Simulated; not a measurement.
## Elastic constants of ScAl: input and output

The calculation used DFT PBE, scalar-relativistic, plane waves, PAW.

Launched with:
```bash
dft run input.yaml --threads 1 --pin off --max-ram 3072MiB --backend cpu --events-out ev --progress --plain --runs-dir out
```

Input (bare energies are in eV):
```yaml
crystal:
  lattice:
    - [3.3827227782, 0.0, 0.0]
    - [0.0, 3.3827227782, 0.0]
    - [0.0, 0.0, 3.3827227782]
  atoms:
    - { symbol: Sc, position: [0.5, 0.5, 0.5] }
    - { symbol: Al, position: [0.0, 0.0, 0.0] }
basis:
  ecutwfc: 420
kpoints:
  mp_grid: { grid: [12, 12, 12] }
hamiltonian:
  xc: pbe
scf:
  occupations: { method: fermi_dirac, width: 0.15 }
output:
  forces: true
  stress: true
  eigenvalues: true
elastic:
  mode: relaxed_ion
  amplitude: 0.005
```

From the output:
```
--- Elastic constants: 2 strain directions × 4 members + reference (group order 48) ---
  dense FFT box of the reference and of every strained cell: 24×24×24
  strains applied: 11, 23; error gains: componentwise 1.00 (the most a stress slope's error grows in a printed constant), spectral 1.73 (1 for all six strains in a standard setting)
  C = ∂σ_k/∂η_j (tension-positive GPa; Voigt order 11 22 33 23 13 12):
        87.335     68.440     68.440     -0.000     -0.000     -0.000
        68.440     87.335     68.440     -0.000     -0.000     -0.000
        68.440     68.440     87.335     -0.000     -0.000     -0.000
        -0.000     -0.000     -0.000     84.460      0.000      0.000
         0.000      0.000     -0.000     -0.000     84.460     -0.000
         0.000     -0.000      0.000      0.000      0.000     84.460
  reference stress σ⁰ (GPa):     -0.000     -0.000     -0.000     -0.000     -0.000     -0.000
  C* (energy form; C + prestress term) asymmetry max|C*_kj − C*_jk| = 4.632e-17 GPa — a small one proves nothing (zero by symmetry where the batch's group is 432, −43m or m−3m); a large one is finite-difference/SCF noise where every solve ...
  moduli (Voigt/Reuss/Hill, GPa): K = 74.74/74.74/74.74   G = 54.45/20.23/37.34   E = 96.03   ν = 0.286
  mechanically stable: yes (min eigenvalue of sym C = 18.90 GPa)
  strain η (Voigt 11):  stress-route row diagonal C_11 = 87.34 GPa, energy-path curvature d²(F+E_count+ΔE)/dδ²/Ω₀ = 87.33 GPa
    cells at ±δ against ±2δ: C11 87.36 and 87.42 GPa, apart by 0.07 % of the column's largest entry
         δ    σ_11 (GPa) F (eV) n_scf n_hpsi n_pw
    -1.000e-2      -0.9107       -2674.2438754       7   41038    764   relax 0 steps, max|allowed force component| 1.26e-29 eV/Å
    -5.000e-3      -0.4461       -2674.2446926       4   35709    772   relax 0 steps, max|allowed force component| 1.58e-30 eV/Å
     5.000e-3       0.4274       -2674.2447007       4   34950    776   relax 0 steps, max|allowed force component| 1.20e-29 eV/Å
     1.000e-2       0.8376       -2674.2439380       6   36177    781   relax 0 steps, max|allowed force component| 5.11e-29 eV/Å
  strain η (Voigt 23):  stress-route row diagonal C_44 = 84.46 GPa, energy-path curvature d²(F+E_count+ΔE)/dδ²/Ω₀ = 84.46 GPa
    cells at ±δ against ±2δ: C44 84.46 and 84.44 GPa, apart by 0.01 % of the column's largest entry
         δ    σ_23 (GPa) F (eV) n_scf n_hpsi n_pw
    -1.000e-2      -0.8444       -2674.2439420       7   61658    774   relax 0 steps, max|allowed force component| 0.00e0 eV/Å
    -5.000e-3      -0.4223       -2674.2447063       3   53777    772   relax 0 steps, max|allowed force component| 1.26e-29 eV/Å
     5.000e-3       0.4223       -2674.2447063       3   53328    772   relax 0 steps, max|allowed force component| 3.16e-30 eV/Å
     1.000e-2       0.8444       -2674.2439420       6   53932    774   relax 0 steps, max|allowed force component| 1.26e-29 eV/Å
```

The run took 17 s on 1 thread of AMD EPYC 9R45 96-Core Processor (Zen 5) (shared host), peak memory 0.51 GiB.

In a metal, frequencies and elastic constants depend on the k mesh and the smearing, soft modes and shear constants most.

The least eigenvalue is 18.9 GPa; in a metal on this mesh the verdict on stability isn't firm within about 20 GPa or a tenth of the bulk modulus.